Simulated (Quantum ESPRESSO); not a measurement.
TaW under changes of volume

One of the cells (16.837 Å³/atom); the others are scaled copies at fixed shape and fractional positions:

```
W Ta
1.0
     1.61413   -2.30703    0.00000
     1.61413    2.30703    0.00000
     0.00000    0.00000    4.52140
W Ta
1 1
Cartesian
  1.6141 0.0000 2.2607
  0.0000 0.0000 0.0000
```

The cell comes from a database or a generator and needn't be the stable form of this composition.

- Program: Quantum ESPRESSO 7.5
- Functional: PBEsol
- Potentials or basis: GBRV 1.5 PBEsol
- Cutoff: 762 eV
- Density cutoff: 6095 eV
- k mesh: 10 × 10 × 6
- Occupations: fermi-dirac, width 0.05 eV
- Spin: no spin polarisation

```csv
volume (Å³/atom),energy over the lowest point (meV/atom),pressure (GPa)
15.827,25.18,12.2
16.163,6.23,5.9
16.500,0.00,0.1
16.837,5.24,-5.0
17.174,20.75,-9.7
17.510,45.51,-13.8
17.847,?,?
```

Problem. What does the run at 17.847 Å³/atom give?

Solution. Energy over the lowest point 78.60 meV/atom; pressure -17.6 GPa.

Worked out: A Birch-Murnaghan fit of order 3 (a polynomial in V^(-2/3)) to the other rows has its minimum at 16.51 Å³/atom with B0 = V·E''(V) = 266 GPa and B' = 4.2 at fixed shape and positions, which overstates the stiffness. It gives 78.65 meV/atom at 17.847 Å³/atom, against the run's 78.60, and -dE/dV = -17.6 GPa, against -17.6.

Energies are extrapolated to zero smearing.

Cost: 7 timed runs behind this (PBEsol single point; inputs of 2 atoms) took 71 to 93 s of wall time each (median 83 s), on 2 MPI ranks of Intel Xeon at 2.5 GHz (Skylake/Cascade Lake). Launch command: `OMP_NUM_THREADS=1 mpirun -n 2 pw.x -nk 2 -in pw.in > pw.out`. The hosts were shared with other jobs, which can slow a run.
